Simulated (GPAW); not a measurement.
A run of GPAW 26.7.0 is set up as follows.

File run.py:

```python
from ase import Atoms
from ase.calculators.mixing import SumCalculator
from ase.filters import FrechetCellFilter
from ase.io import write
from ase.optimize import BFGS
from dftd3.ase import DFTD3
from gpaw import GPAW, PW, setup_paths

setup_paths.insert(0, '.')

atoms = Atoms(['Si'],
              cell=[[2.6205428149, 0.0, 0.0],
                    [-1.3102714075, 2.2694566494, 0.0],
                    [0.0, 0.0, 2.46635439]],
              scaled_positions=[[0.0, 0.0, 0.0]],
              pbc=True)

calc = GPAW(mode=PW(600),
            xc='PBEsol',
            kpts={'size': (12, 12, 11), 'gamma': True},
            occupations={'name': 'fermi-dirac', 'width': 0.05},
            nbands=8,
            convergence={'density': 1e-05, 'forces': 0.0001},
            maxiter=150,
            txt='gpaw.txt')
atoms.calc = SumCalculator([calc, DFTD3(method='pbesol', damping='d3zero')])
opt = BFGS(FrechetCellFilter(atoms), trajectory='relax.traj', logfile='-')
done = opt.run(fmax=0.02, steps=60)
calc.write('gs.gpw')
write('result.traj', atoms)
print('Converged:', done)
print('Cell:', atoms.cell.cellpar().round(4))
print('Volume:', round(atoms.get_volume(), 4))
print(atoms.get_scaled_positions().round(5))
```

Potentials or basis: PAW data sets generated in the run's folder for this functional, pw.

Command:

```sh
$ gpaw-setup -f PBEsol Si
$ OMP_NUM_THREADS=1 python run.py
```

**Question.** What does it give for the band gap on the k mesh?

**Answer.** None (metal or under the smearing width).

**Question.** What does it give for the relaxed cell?

**Answer.** a = 2.604 Å, b = 2.604 Å, c = 2.484 Å, α = 90.00°, β = 90.00°, γ = 120.00°.

**Question.** Estimate the relaxed volume.

**Answer.** 14.59 Å³/atom.

**Question.** Estimate the space group after relaxing (to 0.05 Å).

**Answer.** P6/mmm (No. 191).

Final structure:
```yaml
crystal:
  lattice:
    - [2.60373, 0.00000, 0.00000]
    - [-1.30186, 2.25489, 0.00000]
    - [0.00000, 0.00000, 2.48435]
  atoms:
    - { symbol: Si, position: [0.00000, 0.00000, 0.00000] }
```

Caveat: the real-space grid changes only in steps as the cell moves; pairwise dispersion overbinds metals, which lowers pressure and volume.

The PBEsol+D3 cell relaxation behind this took 33 s of wall time on one thread of Intel Xeon Platinum 8259CL (Skylake/Cascade Lake). The host was shared, so the time is rough.
